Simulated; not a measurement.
**ScAs: one input, then a changed one**

Structure from Materials Project entry mp-2052 (possibly hypothetical), not relaxed further. The listed cell was then made from it by scaling, straining or moving an atom.

First run: DFT, PBEsol, PAW with the program's default frozen-core files, scalar-relativistic.

Command: `dft run input.yaml --threads 1 --pin off --max-ram 2048MiB --backend cpu --events-out ev --progress --plain --runs-dir out` The run took about 2.2 s on 1 thread of a shared machine.

```yaml
crystal:
  lattice:
    - [0.0, 2.7948886333, 2.7948886333]
    - [2.7948886333, 0.0, 2.7948886333]
    - [2.7948886333, 2.7948886333, 0.0]
  atoms:
    - { symbol: Sc, position: [0.0, 0.0, 0.0] }
    - { symbol: As, position: [0.5, 0.5, 0.5] }
kpoints:
  mp_grid: { grid: [10, 10, 10] }
scf:
  occupations: { method: fermi_dirac, width: 0.05 }
hamiltonian:
  xc: pbesol
  pseudopotentials: { kind: paw }
output:
  forces: true
  stress: true
  eigenvalues: true
  efg: { contact_densities: true }
```

Result: converged; pressure -7.46 GPa; no gap on the k mesh; 6 SCF iterations.

A second run of a changed input logged this at its end:

```
Error: YAML parse error: error: line 22 column 11: expected string scalar
  --> <input>:22:11
   |
20 |   eigenvalues: true
21 |   efg: { contact_densities: true }
22 | accuracy: [1, 2]
   |           ^ expected string scalar
```

Q: What was wrong with the input?

A: A value of the wrong type, by this change (others could give a like log):
```diff
@@ -11,4 +11,5 @@
 scf:
   occupations: { method: fermi_dirac, width: 0.05 }
+  max_iter: 75
 hamiltonian:
   xc: pbesol
@@ -19,3 +20,4 @@
   eigenvalues: true
   efg: { contact_densities: true }
+accuracy: [1, 2]
```
